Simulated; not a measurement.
**AlN with arsenic replacing N — gradients around a point defect**

Defect: arsenic replacing N, neutral cell, 48 atoms; a supercell of AlN (wurtzite type, P6_3mc) built from a structure deposited in the COD, with the ions relaxed around the defect (PBE).

```xyz
48
Lattice="9.3300 0.0000 0.0000 -3.1100 5.3867 0.0000 0.0000 0.0000 9.9600" Properties=species:S:1:pos:R:3 pbc="T T T"
Al    1.5555    0.8991   -0.4479
Al    1.5609    0.8993    4.9392
Al   -0.0276    3.5756   -0.0032
Al    0.0239    3.6067    5.0219
Al    4.6480    0.9030    0.0079
Al    4.6945    0.8726    5.0167
Al    3.1159    3.5811    0.0146
Al    3.1147    3.6375    5.0112
Al    7.7873    0.9107   -0.0057
Al    7.7473    0.8864    5.0218
Al    6.2288    3.5897    0.0001
Al    6.1813    3.5628    5.0161
Al   -0.1953    1.8836    2.6244
Al   -0.0359    1.8150    7.3892
Al   -1.5998    4.2597    2.6235
Al   -1.5646    4.4437    7.3890
Al    3.3739    1.9603    2.6345
Al    3.1530    1.8230    7.3827
Al    1.5362    4.4714    2.4789
Al    1.5575    4.4888    7.5163
Al    6.2066    1.7479    2.4932
Al    6.2121    1.7851    7.5077
Al    4.7016    4.5421    2.4894
Al    4.6615    4.4924    7.5068
As    1.6024    0.9175    1.8121
N     1.5569    0.8971    6.8897
N    -0.0341    3.5757    1.9128
N     0.0292    3.6106    6.8761
N     4.7066    0.8799    1.9072
N     4.6904    0.8732    6.8894
N     3.1619    3.6678    1.9167
N     3.1088    3.6310    6.8878
N     7.7370    0.9202    1.8980
N     7.7471    0.8849    6.8906
N     6.1767    3.5192    1.9141
N     6.1812    3.5652    6.8880
N    -0.0413    1.8117    4.4939
N    -0.0510    1.8217    9.2554
N    -1.5707    4.4389    4.4942
N    -1.5648    4.4291    9.2586
N     3.1657    1.8309    4.5024
N     3.1661    1.8329    9.2549
N     1.5533    4.4858    4.3817
N     1.5450    4.4797    9.4141
N     6.2171    1.7839    4.3930
N     6.2140    1.7877    9.3898
N     4.6735    4.5019    4.3911
N     4.6717    4.4963    9.3970
```

Sites (sets of like atoms) are named by element and the number of their first atom in this list.

The defect sits at fractional position (0.2285, 0.1703, 0.1819).

The numbers come from a DFT calculation (PBE, plane waves and PAW (field gradients read without the response of the frozen cores, which leaves them typically 4 to 6 % off), scalar-relativistic, 420 eV cutoff, Γ-centred 3×4×3 k-points, Fermi–Dirac smearing 0.01 eV).

Conventions: |V_zz| ≥ |V_yy| ≥ |V_xx|, η = (V_xx − V_yy)/V_zz, C_Q = eQV_zz/h.

Moments used: Q(75As) = 311.0 mb; Q(27Al) = 146.6 mb; Q(14N) = 20.44 mb.

(1) List the sites by distance from the defect with their parameters.

## Answers

(1) The run is not spin-polarised.

| site | atoms alike | distance (Å) | V_zz (10²¹ V/m²) | η | C_Q (MHz) |
| --- | --- | --- | --- | --- | --- |
| As | 1 | 0.00 | -4.28 | 0.99 | -32.2 |
| Al13 | 1 | 2.20 | -0.44 | 0.79 | -1.54 |
| Al15 | 1 | 2.20 | -0.47 | 0.39 | -1.67 |
| Al17 | 1 | 2.21 | -0.86 | 0.85 | -3.06 |
| Al1 | 1 | 2.26 | 2.20 | 0.03 | 7.79 |
| N42 | 1 | 3.10 | -1.67 | 0.57 | -0.824 |
| N27 | 1 | 3.10 | -3.09 | 0.42 | -1.53 |
| N29 | 1 | 3.11 | -1.88 | 0.43 | -0.931 |
| Al2 | 1 | 3.13 | 1.57 | 0.03 | 5.56 |
| N36 | 1 | 5.84 | -0.50 | 0.42 | -0.246 |
| Al22 | 1 | 6.34 | -0.12 | 0.94 | -0.442 |

The nearest sites are listed, then the nearest (where missing) and the farthest of each element: 11 of 48 sites, with |V_zz| up to 1.66 on the others.

In the pure host the sites of Al and N aren't cubic and carry a gradient already, which isn't given here, so their values aren't the defect's effect alone.

The impurity has 4 Al at 2.20–2.26 Å; also 1 Al at 3.13 Å.

The defect repeats with the cell of 48 atoms, so it feels its images. N27, N36 and Al22 lie about as near to a second image as to the first, so V_zz and η there (zeros too) aren't those beside a lone defect. The shape of the repeated cell lowers the symmetry of the defect's site from 3m to 1, so η and the spread among like neighbours partly reflect the cell. The cell keeps the host's lattice, and with the defect in it the PBE pressure is 11 GPa. Where η is near 1 the sign of V_zz means little.

The relaxation (7 steps) took 2.3 min of wall time (8.9 min of CPU time) and 2.6 GiB at its peak, on 4 threads of Intel Xeon Platinum 8375C CPU @ 2.90GHz (Ice Lake) (x86_64; 16 cores open to the job, memory cap 8.0 GiB, no GPU), a shared host with a load of 0.3 a core.
